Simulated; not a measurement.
## GaH₃NF₃: Quadrupolar parameters

The cell is a COD entry whose atoms were relaxed with PBE, the cell held.

```cif
data_GaH3NF3
_symmetry_space_group_name_H-M 'Aem2'
_symmetry_Int_Tables_number 39
_cell_length_a 5.4460
_cell_length_b 5.4460
_cell_length_c 9.8660
_cell_angle_alpha 90.000
_cell_angle_beta 90.000
_cell_angle_gamma 90.000
loop_
_atom_site_label
_atom_site_type_symbol
_atom_site_symmetry_multiplicity
_atom_site_Wyckoff_symbol
_atom_site_fract_x
_atom_site_fract_y
_atom_site_fract_z
Ga Ga 4 c 0.2509 0.2500 0.3922
H3 H 8 d 0.2778 0.0978 0.6357
H7 H 4 c 0.0162 0.2500 0.6207
N N 4 c 0.1984 0.2500 0.5923
F11 F 4 c 0.2965 0.7500 0.7040
F13 F 4 b 0.5000 0.0000 0.4140
F15 F 4 a 0.0000 0.0000 0.3670
```

One atom of each set is listed; the run and its k-mesh use a cell of 16 atoms with edges of 5.45, 5.63, 5.63 Å.

Method: Kohn–Sham DFT, PBE, plane waves and PAW, scalar-relativistic, 420 eV cutoff, Γ-centred 4×5×5 k-points, Fermi–Dirac smearing 0.02 eV.

Conventions: |V_zz| ≥ |V_yy| ≥ |V_xx|, η = (V_xx − V_yy)/V_zz, C_Q = eQV_zz/h.

⁶⁹Ga: I = 3/2, Q = 171.0 mb; ²H: I = 1, Q = 2.858 mb; ¹⁴N: I = 1, Q = 20.44 mb. Quadrupole moments are those of Pyykkö's year-2017 table.

```json
{"site": "Ga", "atoms": "2", "first shell": "5 F at 1.87–1.94 Å, 1 N at 1.99 Å", "V_zz (10²¹ V/m²)": "-8.91", "η": "0.04", "C_Q (MHz)": "-36.9"}
{"site": "H3", "atoms": "4", "first shell": "1 N at 1.03 Å; also 1 F at 2.01 Å", "V_zz (10²¹ V/m²)": "3.14", "η": "0.04", "C_Q (MHz)": "0.217"}
{"site": "H7", "atoms": "2", "first shell": "1 N at 1.03 Å; also 1 F at 1.89 Å", "V_zz (10²¹ V/m²)": "3.00", "η": "0.07", "C_Q (MHz)": "0.207"}
{"site": "N", "atoms": "2", "first shell": "3 H at 1.03 Å, 1 Ga at 1.99 Å", "V_zz (10²¹ V/m²)": "-3.12", "η": "0.04", "C_Q (MHz)": "-1.54"}
{"site": "F11", "atoms": "2", "first shell": "1 Ga at 1.87 Å; also 5 H at 1.89–2.55 Å", "V_zz (10²¹ V/m²)": "9.88", "η": "0.11", "C_Q (MHz)": "–"}
{"site": "F13", "atoms": "2", "first shell": "2 Ga at 1.93 Å, angle 167°; also 2 H at 2.56 Å", "V_zz (10²¹ V/m²)": "14.84", "η": "0.03", "C_Q (MHz)": "–"}
{"site": "F15", "atoms": "2", "first shell": "2 Ga at 1.94 Å, angle 165°", "V_zz (10²¹ V/m²)": "14.50", "η": "0.05", "C_Q (MHz)": "–"}
```

At H3 and H7 V_zz points along its bond to N (within 2°) in each case. At F13 and F15 V_zz points along the line of its two bonds (within 1°) in each case. At Ga V_zz points along its one bond to N (within 1°).

F has no stable isotope with a ground-state quadrupole moment in the table, so no C_Q is given.

The lattice is static: at room temperature NH₃ may turn and average the couplings of its hydrogen. The database positions were far from equilibrium, so the relaxed structure may not be the compound's real one.

Time and hardware: the run behind this (16 atoms in its input) took 77 s of wall time on one thread of Intel Xeon 6975P-C (Granite Rapids). Launch command: `dft run input.yaml --threads 1 --pin off --max-ram 2560MiB --backend cpu --events-out ev --progress --plain --runs-dir out`. The host was shared with other jobs. The program was a development build.
